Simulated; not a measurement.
# Bands of HgBr2

```yaml
crystal:
  lattice:
    - [2.31400, -3.40100, 0.00000]
    - [2.31400, 3.40100, 0.00000]
    - [0.00000, 0.00000, 12.47600]
  atoms:
    - { symbol: Hg, position: [0.83130, 0.16870, 0.49590] }
    - { symbol: Hg, position: [0.16870, 0.83130, 0.99590] }
    - { symbol: Br, position: [0.09940, 0.90060, 0.36540] }
    - { symbol: Br, position: [0.90060, 0.09940, 0.86540] }
    - { symbol: Br, position: [0.43630, 0.56370, 0.12670] }
    - { symbol: Br, position: [0.56370, 0.43630, 0.62670] }
```

Atom numbers follow the list: Hg1, Hg2, Br3, Br4, Br5, Br6.

The cell is COD entry 1536375, as deposited and not checked against the literature; nothing was relaxed.

Spin–orbit coupling is left out, though it moves levels of the heavy atoms by tenths of an eV or more.

Method: DFT, PBE, all-electron LAPW, scalar-relativistic.

Numerical set-up: a Γ-centred 5×5×2 k mesh, Fermi–Dirac smearing of 0.03 eV, basis error target 0.5 meV/atom, no spin polarisation.

Points in fractions of the reciprocal vectors of this cell: Γ (0, 0, 0), Y (0.5, -0.5, 0), C0 (0.634, -0.366, 0), Σ0 (0.366, 0.366, 0), Z (0, 0, -0.5), A0 (0.366, 0.366, -0.5), E0 (0.634, -0.366, -0.5), T (0.5, -0.5, -0.5). The path joins them by straight lines in the order Γ–Y–C0–Σ0–Γ–Z–A0–E0–T; legs that retrace an earlier one aren't tabulated. Energies are in eV from the top of the valence band.

(1) Metal or insulator at this level of theory?

(2) Tabulate bands 92 to 97, counted from the lowest band of the run, along the path.

## Answers

(1) An insulator or semiconductor: gap 2.54 eV, indirect from the line Σ0 (0.366, 0.366, 0)–Γ to Γ (the direct gap is only 0.04 eV larger).

(2) 
| k (1/Å) | point | band 92 | band 93 | band 94 | band 95 | band 96 | band 97 |
| --- | --- | --- | --- | --- | --- | --- | --- |
| 0.00 | Γ | -0.23 | -0.10 | -0.04 | 2.54 | 3.68 | 5.01 |
| 0.23 |  | -0.39 | -0.37 | -0.15 | 2.97 | 3.66 | 5.44 |
| 0.46 |  | -0.68 | -0.34 | -0.08 | 3.45 | 3.60 | 5.73 |
| 0.69 |  | -0.54 | -0.30 | -0.04 | 3.18 | 3.49 | 5.54 |
| 0.92 | Y | -0.32 | -0.28 | -0.09 | 3.05 | 3.31 | 5.43 |
| 1.01 |  | -0.32 | -0.28 | -0.12 | 3.07 | 3.33 | 5.51 |
| 1.11 |  | -0.43 | -0.20 | -0.19 | 3.13 | 3.40 | 5.73 |
| 1.20 |  | -0.57 | -0.33 | -0.10 | 3.22 | 3.49 | 6.04 |
| 1.29 | C0 | -0.59 | -0.49 | -0.03 | 3.31 | 3.58 | 6.38 |
| 1.57 |  | -0.62 | -0.44 | -0.03 | 3.42 | 3.53 | 5.84 |
| 1.85 |  | -0.35 | -0.12 | -0.04 | 3.15 | 3.45 | 5.36 |
| 2.13 |  | -0.62 | -0.44 | -0.03 | 3.42 | 3.53 | 5.84 |
| 2.41 | Σ0 | -0.59 | -0.49 | -0.03 | 3.31 | 3.58 | 6.38 |
| 2.65 |  | -0.80 | -0.50 | -0.05 | 3.52 | 3.72 | 6.08 |
| 2.90 |  | -0.53 | -0.51 | -0.28 | 3.50 | 3.64 | 6.07 |
| 3.15 |  | -0.35 | -0.28 | -0.14 | 2.90 | 3.68 | 5.54 |
| 3.40 | Γ | -0.23 | -0.10 | -0.04 | 2.54 | 3.68 | 5.01 |
| 3.46 |  | -0.23 | -0.07 | -0.04 | 2.58 | 3.63 | 5.01 |
| 3.52 |  | -0.25 | -0.04 | -0.03 | 2.70 | 3.49 | 5.03 |
| 3.59 |  | -0.26 | -0.02 | -0.02 | 2.88 | 3.30 | 5.06 |
| 3.65 | Z | -0.29 | -0.01 | -0.01 | 3.09 | 3.09 | 5.08 |
| 3.90 |  | -0.38 | -0.22 | -0.22 | 3.28 | 3.28 | 5.63 |
| 4.15 |  | -0.75 | -0.30 | -0.30 | 3.56 | 3.56 | 6.05 |
| 4.40 |  | -0.61 | -0.36 | -0.36 | 3.60 | 3.60 | 6.21 |
| 4.64 | A0 | -0.70 | -0.19 | -0.19 | 3.44 | 3.44 | 6.31 |
| 4.92 |  | -0.67 | -0.26 | -0.26 | 3.49 | 3.49 | 6.01 |
| 5.20 |  | -0.55 | -0.10 | -0.10 | 3.35 | 3.35 | 5.44 |
| 5.48 |  | -0.67 | -0.26 | -0.26 | 3.49 | 3.49 | 6.01 |
| 5.76 | E0 | -0.70 | -0.19 | -0.19 | 3.44 | 3.44 | 6.31 |
| 5.85 |  | -0.70 | -0.16 | -0.16 | 3.36 | 3.36 | 6.09 |
| 5.94 |  | -0.64 | -0.17 | -0.17 | 3.30 | 3.30 | 5.86 |
| 6.03 |  | -0.54 | -0.22 | -0.22 | 3.25 | 3.25 | 5.70 |
| 6.13 | T | -0.47 | -0.26 | -0.26 | 3.23 | 3.23 | 5.64 |

Cost: the run behind this (6 atoms in its input) took 3.8 min of wall time on 2 threads (processor not recorded). The program was a development build.
